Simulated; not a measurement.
AlGaN2: zone-centre modes

Computed with DFT r2SCAN, scalar-relativistic, plane waves, PAW. Settings: plane waves to 500 eV, k-mesh 8×8×6 (Γ-centred), Gaussian smearing 0.05 eV. No spin polarisation.

Zero of the scan (relaxed at this level; it needn't be the usual structure):

```
Al Ga N
1.0
     3.13853    0.00000    0.00000
     0.00000    3.13853    0.00000
     0.00000    0.00000    4.42236
Al Ga N
1 1 2
Direct
  0.50000 0.50000 0.50000
  0.00000 0.00000 0.00000
  0.50000 0.00000 0.73908
  0.00000 0.50000 0.26092
```

Harmonic modes by finite displacements of 0.02 Å, without the LO–TO term.

Problem. At this geometry, is the structure stable against these modes?

Solution. Yes: no mode is imaginary beyond 10 cm⁻¹, and only the three translations lie near zero.

Problem. List the wavenumbers in cm⁻¹.

Solution. 0, 0, 0, 264, 264, 446, 583, 583, 628, 675, 675, 709.

Cost: 1 run of about 2.4 core-minutes, on Intel Xeon Platinum 8259CL (Skylake/Cascade Lake) (shared hosts).